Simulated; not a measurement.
The system is MgSe.

```
Se Mg
1.0
     0.00000    2.96893    2.96893
     2.96893    0.00000    2.96893
     2.96893    2.96893    0.00000
Se Mg
1 1
Direct
  0.75000 0.75000 0.75000
  0.00000 0.00000 0.00000
```

The cell comes from a database or a generator and needn't be the stable form of this composition.

Base run:

- Program: an electronic-structure code
- Functional: PBE0
- Potentials or basis: built-in PAW
- Cutoff: 420 eV
- Density cutoff: 1680 eV
- k mesh: 6 × 6 × 6
- Occupations: fixed
- Spin: no spin polarisation

Its results: band gap on the k mesh 4.29 eV, direct.

The run is repeated on the same cell with these changes: functional from PBE0 to HSE06; level from pbe0 to hse06. What comes out?

Band gap on the k mesh 3.64 eV, direct.

Not every run made on this cell is shown here.

Time and hardware: of two timed runs behind this (inputs of 2 atoms), the shorter needed 18 s of wall time and the longer 19 s, on one NVIDIA H100 GPU, with 2 threads of AMD EPYC 7R13 (Zen 3). The hosts were shared, and the program was a development build.
